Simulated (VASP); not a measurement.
A run of VASP 6.6.1:

Contents of INCAR:

```
PREC = Accurate
ENCUT = 600
EDIFF = 1E-8
ISMEAR = 0
SIGMA = 0.02
LREAL = False
LASPH = True
NELM = 60
ALGO = Fast
ISIF = 2
LWAVE = False
LCHARG = False
GGA = CA
LEPSILON = True
IBRION = 8
NSW = 1
```

Contents of KPOINTS:

```
regular mesh
0
Gamma
  6 6 6
```

POSCAR

```
ZrPbO3
1.0
    4.0821200000      0.0000000000      0.0000000000
    0.0000000000      2.9106400000      2.9701000000
    0.0000000000     -2.9106400000      2.9701000000
Zr Pb O
1 1 3
Direct
    0.5000000000      0.5071100000      0.5071100000
    0.0000000000      0.9514000000      0.9514000000
    0.5000000000      0.0271100000      0.5629700000
    0.5000000000      0.5629700000      0.0271100000
    0.0000000000      0.5584000000      0.5584000000
```

Potentials or basis: VASP PAW LDA potentials, release 64 (Zr_sv, Pb, O).

Command:

```console
$ cat potpaw_LDA.64/Zr_sv/POTCAR potpaw_LDA.64/Pb/POTCAR potpaw_LDA.64/O/POTCAR > POTCAR
$ mpirun -np 1 vasp_std > vasp.out
```

Hardware: 1 thread of Intel(R) Xeon(R) 6975P-C (Granite Rapids) (shared host).

How long does it take, and how much memory?

It took 36 min on 1 thread of Intel(R) Xeon(R) 6975P-C (Granite Rapids), with other jobs on the host, peak memory 0.84 GiB. Counts: scf iterations 435, k points 52.
